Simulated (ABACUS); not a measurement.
# TiPt (Pm-3m) in ABACUS: equation of state

Aim: energy against volume of TiPt in PBE, for its equilibrium volume and stiffness.

Everything below comes from runs of ABACUS 3.10.1. Logs are shortened: lines on timing, memory, paths and dates and some standing lists are left out, and cuts for length are marked.

## 1. The crystal as given

The structure is cubic, space group Pm-3m (No. 221). The conventional cell has a = 3.192 Å, b = 3.192 Å, c = 3.192 Å, α = 90.00°, β = 90.00°, γ = 90.00°. Around Pt (site symmetry m-3m) lie 8 Ti at 2.76 Å. Ti (site symmetry m-3m) is surrounded by 8 Pt at 2.76 Å.

## 2. Equation of state, PBE, 15.29 Å³/atom (volume scaled by 0.94)

File INPUT:

```
INPUT_PARAMETERS
suffix              TiPt
calculation         scf
basis_type          pw
pseudo_dir          ./
symmetry            1
dft_functional      pbe
ecutwfc             84
pseudo_rcut         10
nspin               1
nbands              19
ks_solver           dav
smearing_method     fd
smearing_sigma      0.00367493
scf_thr             1e-08
scf_nmax            100
mixing_type         broyden
mixing_beta         0.7
cal_force           1
cal_stress          1
kpar                4
```

File STRU:

```
ATOMIC_SPECIES
Pt 195.0840 Pt.upf
Ti 47.8670 Ti.upf

LATTICE_CONSTANT
1.8897261246

LATTICE_VECTORS
3.1268388590 0.0000000000 0.0000000000
0.0000000000 3.1268388590 0.0000000000
0.0000000000 0.0000000000 3.1268388590

ATOMIC_POSITIONS
Direct

Pt
0.0
1
0.0000000000 0.0000000000 0.0000000000 1 1 1

Ti
0.0
1
0.5000000000 0.5000000000 0.5000000000 1 1 1
```

File KPT:

```
K_POINTS
0
Gamma
8 8 8 0 0 0
```

Potentials or basis: PseudoDojo NC SR 0.4.1 PBE standard, plane waves.

Command:

```bash
$ OMP_NUM_THREADS=1 mpirun -np 4 abacus > log
```

running log:

```text
ABACUS v3.10.1

               Atomic-orbital Based Ab-initio Computation at UStc

 ------------------------------------------------------------------------------------

 READING GENERAL INFORMATION
                           global_out_dir = OUT.TiPt/
                           global_in_card = INPUT
                               pseudo_dir = ./
                              orbital_dir =
                                    DSIZE = 4
                                    GSIZE = 1

 READING UNITCELL INFORMATION
                                    ntype = 2
                  lattice constant (Bohr) = 1.88973
              lattice constant (Angstrom) = 1

 READING ATOM TYPE 1
                               atom label = Pt
                      L=0, number of zeta = 1
                      L=1, number of zeta = 1
                      L=2, number of zeta = 1
             number of atom for this type = 1

 READING ATOM TYPE 2
                               atom label = Ti
                      L=0, number of zeta = 1
                      L=1, number of zeta = 1
                      L=2, number of zeta = 1
             number of atom for this type = 1

                        TOTAL ATOM NUMBER = 2
DIRECT COORDINATES
    atom                   x                   y                   z     mag                  vx                  vy                  vz
taud_Pt1            0.0000000000        0.0000000000        0.0000000000  0.0000        0.0000000000        0.0000000000        0.0000000000
taud_Ti1            0.5000000000        0.5000000000        0.5000000000  0.0000        0.0000000000        0.0000000000        0.0000000000

                          Volume (Bohr^3) = 206.307
                             Volume (A^3) = 30.5714

 Lattice vectors: (Cartesian coordinate: in unit of a_0)
             +3.12684                  +0                  +0
                   +0            +3.12684                  +0
                   +0                  +0            +3.12684
 Reciprocal vectors: (Cartesian coordinate: in unit of 2 pi/a_0)
            +0.319812                  -0                  +0
                   -0           +0.319812                  -0
                   +0                  -0           +0.319812
 The esolver type has been set to : ksdft_pw

                PAO radial cut off (Bohr) = 10

 Read in pseudopotential file is Pt.upf
                     pseudopotential type = NC
          exchange-correlation functional = PBE
                 nonlocal core correction = 1
                        valence electrons = 18
                                     lmax = 3
                           number of zeta = 4
                     number of projectors = 8
                           L of projector = 0
                           L of projector = 0
                           L of projector = 1
                           L of projector = 1
                           L of projector = 2
                           L of projector = 2
                           L of projector = 3
                           L of projector = 3
                PAO radial cut off (Bohr) = 10

 Read in pseudopotential file is Ti.upf
                     pseudopotential type = NC
          exchange-correlation functional = PBE
                 nonlocal core correction = 1
                        valence electrons = 12
                                     lmax = 2
                           number of zeta = 4
                     number of projectors = 6
                           L of projector = 0
                           L of projector = 0
                           L of projector = 1
                           L of projector = 1
                           L of projector = 2
                           L of projector = 2
     initial pseudo atomic orbital number = 20

 SETUP THE ELECTRONS NUMBER
            electron number of element Pt = 18
      total electron number of element Pt = 18
            electron number of element Ti = 12
      total electron number of element Ti = 12
            AUTOSET number of electrons:  = 30
                           occupied bands = 15
                                   NBANDS = 19
                                   NLOCAL = 18

%%%%%%%%%%%%%%%%%%%%%%%%%%%%%%%%%%%%%%%%%%%%%%%%%%%%%%%%%%%%%%%%%%%%%%%%%%%%%%%%%%%%%%%%%%%%%%%%%%%%%%%%%%
 Warning: the number of valence electrons in pseudopotential > 10 for Pt: [Xe] 4f14 5d9 6s1
 Warning: the number of valence electrons in pseudopotential > 4 for Ti: [Ar] 3d2 4s2
 Pseudopotentials with additional electrons can yield (more) accurate outcomes, but may be less efficient.
 If you're confident that your chosen pseudopotential is appropriate, you can safely ignore this warning.
%%%%%%%%%%%%%%%%%%%%%%%%%%%%%%%%%%%%%%%%%%%%%%%%%%%%%%%%%%%%%%%%%%%%%%%%%%%%%%%%%%%%%%%%%%%%%%%%%%%%%%%%%%

 SETUP THE PLANE WAVE BASIS
 energy cutoff for charge/potential (unit:Ry) = 336
            fft grid for charge/potential = [ 36, 36, 36 ]
                        fft grid division = [ 1, 1, 1 ]
        big fft grid for charge/potential = [ 36, 36, 36 ]
                                     nbxx = 46656
                                     nrxx = 46656

 SETUP PLANE WAVES FOR CHARGE/POTENTIAL
                    number of plane waves = 21559
                         number of sticks = 941

 PARALLEL PW FOR CHARGE/POTENTIAL
     PROC   COLUMNS(POT)             PW
        1            941          21559
 --------------- sum -------------------
        1            941          21559
                            number of |g| = 250
                                  max |g| = 30.377
                                  min |g| = 0

----------- Double Check Mixing Parameters Begin ------------
mixing_type: broyden
mixing_beta: 0.7
mixing_gg0: 1
mixing_gg0_min: 0.1
mixing_ndim: 8
----------- Double Check Mixing Parameters End ------------

 LATTICE VECTORS: (CARTESIAN COORDINATE: IN UNIT OF A0)
             +3.12684                  +0                  +0
                   +0            +3.12684                  +0
                   +0                  +0            +3.12684
                       right hand lattice = 1
                                   NORM_A = 3.12684
                                   NORM_B = 3.12684
                                   NORM_C = 3.12684
                           ALPHA (DEGREE) = 90
                           BETA  (DEGREE) = 90
                           GAMMA (DEGREE) = 90

 The lattice vectors have been changed (STRU_SIMPLE.cif)

(for optimal symmetric configuration:)
                             BRAVAIS TYPE = 1
                     BRAVAIS LATTICE NAME = 01. Cubic P (simple)
                                    ibrav = 1
                                    IBRAV = 1
                                  BRAVAIS = SIMPLE CUBIC
                       LATTICE CONSTANT A = 3.12684
Original cell was already a primitive cell.
                        ROTATION MATRICES = 48
              PURE POINT GROUP OPERATIONS = 48
                   SPACE GROUP OPERATIONS = 48
                              POINT GROUP = O_h
               POINT GROUP IN SPACE GROUP = O_h

 SETUP K-POINTS
                                    nspin = 1
                   Input type of k points = Monkhorst-Pack(Gamma)
                                   nkstot = 512
                       right hand lattice = 1
(for reciprocal lattice: )
                             BRAVAIS TYPE = 1
                     BRAVAIS LATTICE NAME = 01. Cubic P (simple)
                                    ibrav = 1
                       right hand lattice = 1
(for k-lattice: )
                             BRAVAIS TYPE = 1
                     BRAVAIS LATTICE NAME = 01. Cubic P (simple)
                                    ibrav = 1
                       right hand lattice = 1
                        ROTATION MATRICES = 48
                               nkstot_ibz = 35
K-POINTS REDUCTION ACCORDING TO SYMMETRY
     IBZ    DIRECT_X    DIRECT_Y    DIRECT_Z  WEIGHT  ibz2bz
       1  0.00000000  0.00000000  0.00000000  0.0020       0
       2  0.12500000  0.00000000  0.00000000  0.0117       1
       3  0.25000000  0.00000000  0.00000000  0.0117       2
       4  0.37500000  0.00000000  0.00000000  0.0117       3
       5  0.50000000  0.00000000  0.00000000  0.0059       4
       6  0.12500000  0.12500000  0.00000000  0.0234       9
[... 22 lines left out ...]
      29  0.37500000  0.37500000  0.25000000  0.0469     155
      30  0.50000000  0.37500000  0.25000000  0.0469     156
[... 5 further k points ...]

                               nkstot now = 35
[... K-POINTS DIRECT COORDINATES: 35 rows ...]

           k-point number in this process = 9
       minimum distributed K point number = 8
[... stars of the k points ...]

[... K-POINTS CARTESIAN COORDINATES: 9 rows ...]

[... K-POINTS DIRECT COORDINATES: 9 rows ...]

 SETUP PLANE WAVES FOR WAVE FUNCTIONS
     energy cutoff for wavefunc (unit:Ry) = 84
              fft grid for wave functions = [ 36, 36, 36 ]
                    number of plane waves = 3191
                         number of sticks = 261

 PARALLEL PW FOR WAVE FUNCTIONS
     PROC   COLUMNS(POT)             PW
        1            261           3191
 --------------- sum -------------------
        1            261           3191

 SETUP NONLOCAL PSEUDOPOTENTIALS IN PLANE WAVE BASIS
 Pt non-local projectors:
 projector 1 L=0
 projector 2 L=0
 projector 3 L=1
 projector 4 L=1
 projector 5 L=2
 projector 6 L=2
 projector 7 L=3
 projector 8 L=3
 Ti non-local projectors:
 projector 1 L=0
 projector 2 L=0
 projector 3 L=1
 projector 4 L=1
 projector 5 L=2
 projector 6 L=2
      TOTAL NUMBER OF NONLOCAL PROJECTORS = 50

 Init Non-Local PseudoPotential table :
 Init Non-Local-Pseudopotential done.

                                     npwx = 2730

 Make real space PAO into reciprocal space.
       max mesh points in Pseudopotential = 1001
     dq(describe PAO in reciprocal space) = 0.01
                                    max q = 1104

 number of pseudo atomic orbitals for Pt is 4
WARNING: norm of atomic wavefunction # 3 of atomic type Pt is 0.999998, renormalized
WARNING: norm of atomic wavefunction # 4 of atomic type Pt is 0.999941, renormalized

 number of pseudo atomic orbitals for Ti is 4
WARNING: norm of atomic wavefunction # 3 of atomic type Ti is 0.999984, renormalized
WARNING: norm of atomic wavefunction # 4 of atomic type Ti is 0.999619, renormalized

 -------------------------------------------
 SELF-CONSISTENT
 -------------------------------------------
                                 init_chg = atomic

 PW ALGORITHM --------------- ION=   1  ELEC=   1--------------------------------

 Density error is 0.386039147888
                          Error Threshold = 0.01
----------------------------------------------------------
     Energy           Rydberg                 eV
----------------------------------------------------------
 E_KohnSham     -379.8046118751      -5167.5068481800
 E_Harris       -386.3558529562      -5256.6410558550
 E_Fermi        1.5188077866         20.6644400650
----------------------------------------------------------
[... 87 lines left out ...]
 Density error is 5.8132658149e-10
                          Error Threshold = 6.65767697746e-10
----------------------------------------------------------
     Energy           Rydberg                 eV
----------------------------------------------------------
 E_KohnSham     -380.0070471318      -5170.2611211467
 E_KS(sigma->0) -380.0060491580      -5170.2475430173
 E_Harris       -380.0068554866      -5170.2585136810
 E_band         -21.3895972624       -291.0204006941
 E_one_elec     -95.4358890130       -1298.4718842718
 E_Hartree      63.8718338874        869.0208825788
 E_xc           -65.0887103695       -885.5773364963
 E_Ewald        -283.3522856893      -3855.2056266986
 E_entropy(-TS) -0.0019959475        -0.0271562587
 E_descf        0.0000000000         0.0000000000
 E_exx          0.0000000000         0.0000000000
 E_Fermi        1.4648643645         19.9305021541
----------------------------------------------------------

 charge density convergence is achieved
 final etot is -5170.2611211 eV
 EFERMI = 19.930502154 eV

 STATE ENERGY(eV) AND OCCUPATIONS    NSPIN == 1
 1/9 kpoint (Cartesian) = 0.0000 0.0000 0.0000 (2721 pws)
       1       -79.1846     0.00390625
       2       -37.5983     0.00390625
       3       -33.3102     0.00390625
       4       -33.3102     0.00390625
       5       -33.3102     0.00390625
       6       -13.7660     0.00390625
[... 11 lines left out ...]
      18        22.3327    5.32298e-24
      19        22.3327    5.32298e-24
[... 88 lines left out ...]
       3       -33.3189      0.0468750
       4       -33.3158      0.0468750
       5       -33.3084      0.0468750
       6       -13.7990      0.0468750
[... 11 lines left out ...]
      18        21.3679    1.53338e-14
      19        22.3536    4.20626e-23

[... levels at 3 further k points ...]

------------------------------------------------------------------------------------------
 TOTAL-FORCE (eV/Angstrom)
------------------------------------------------------------------------------------------
                       Pt1         0.0000000000         0.0000000000         0.0000000000
                       Ti1         0.0000000000         0.0000000000         0.0000000000
------------------------------------------------------------------------------------------

----------------------------------------------------------------
 TOTAL-STRESS (KBAR)
----------------------------------------------------------------
       103.3368592036         0.0000000000         0.0000000000
        -0.0000000000       103.3368592036        -0.0000000000
         0.0000000000        -0.0000000000       103.3368592036
----------------------------------------------------------------
 TOTAL-PRESSURE: 103.336859 KBAR

 --------------------------------------------
 !FINAL_ETOT_IS -5170.2611211466737586 eV
 --------------------------------------------
```

Run time: 7.4 s. Hardware: 4 MPI ranks of Intel Xeon Platinum 8488C (Sapphire Rapids), shared host; peak memory 0.36 GiB.

What came out:

```
Free energy            : -5170.2611 eV
Pressure               : 10.3 GPa
Band gap on the k mesh : none (metal or under the smearing width)
```

[end of part 1 of 2]
